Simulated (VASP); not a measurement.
The system is Te4Pt3.

```
Te Pt
1.0
     1.99917    1.15422   12.04070
    -1.99917    1.15422   12.04070
     0.00000   -2.30844   12.04070
Te Pt
4 3
Direct
  0.44633 0.44633 0.44633
  0.55367 0.55367 0.55367
  0.29518 0.29518 0.29518
  0.70482 0.70482 0.70482
  0.00000 0.00000 0.00000
  0.14640 0.14640 0.14640
  0.85360 0.85360 0.85360
```

Base run:

| Item | Value |
| --- | --- |
| Program | VASP 6.6.1 |
| Functional | r2SCAN |
| Potentials or basis | VASP PAW PBE potentials, release 64 (Te, Pt) |
| Cutoff | 520 eV |
| k mesh | 6 × 6 × 6 |
| Occupations | fermi-dirac, width 0.02 eV |
| Spin | no spin polarisation |

Its results: band gap on the k mesh none (metal or under the smearing width); pressure 1.4 GPa; largest force 0.065 eV/Å.

Task: The run is repeated on the same cell with these changes: functional from r2SCAN to PBE; further incar settings from ALGO = Normal; EDIFF = 1e-07; NBANDS = 36 to ALGO = Fast; EDIFF = 1e-06; NBANDS = 36. What comes out?

Result: Band gap on the k mesh none (metal or under the smearing width); pressure 3.3 GPa; largest force 0.240 eV/Å.

Caveats: the PAW data sets were made with another functional, which shifts forces and pressure a little (some runs).

Wall time of the runs with 7 atoms in the input: PBE single point, 32 min; r2SCAN single point, 1.9 h. They ran on one MPI rank of Intel Xeon 6975P-C (Granite Rapids). Launch command: `mpirun -np 1 vasp_std > vasp.out`. Each time covers all that its run computed. The hosts were shared with other jobs, which can slow a run.
